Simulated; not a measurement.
Crystal: LuSi2Rh2.

```
Lu Rh Si
1.0
    -2.00250    2.00250    4.91500
     2.00250   -2.00250    4.91500
     2.00250    2.00250   -4.91500
Lu Rh Si
1 2 2
Cartesian
  0.0000 0.0000 0.0000
  2.0025 0.0000 2.4575
  0.0000 2.0025 2.4575
  0.0000 0.0000 6.2715
  0.0000 0.0000 3.5585
```

Program: an electronic-structure code. Alike in all runs: task band structure; potentials or basis built-in PAW; cell as given; cutoff (eV) 420; smearing fermi-dirac 0.05 eV.

**Question.** Order these runs on this cell by their pressure, lowest first.
A. level LDA; spin SOC, no magnetisation; k mesh 7 × 7 × 7
B. level RPBE; spin off; k mesh 9 × 9 × 9
C. level PBE; spin SOC, no magnetisation; k mesh 7 × 7 × 7
D. level PBEsol; spin off; k mesh 9 × 9 × 9

**Answer.** A (1.9 GPa), D (6.3 GPa), C (11.8 GPa), B (15.2 GPa).

Caveats: the PAW data sets come from PBE, with cores solved anew for the run's functional, which leaves a small shift of forces and pressure (some runs); so large a pressure means that the cell lies far from this level's equilibrium, or that cutoff or potentials fall short (some runs).

Timing: 4 timed runs behind this (inputs of 5 atoms) took 5 to 73 s of wall time each, on 2 threads of AMD EPYC 9R45 (Zen 5). Among them: RPBE band structure, 5 s; LDA band structure with spin-orbit coupling, 73 s. The times give a sense of scale, and aren't a controlled comparison. The hosts were shared with other jobs. The program was a development build.
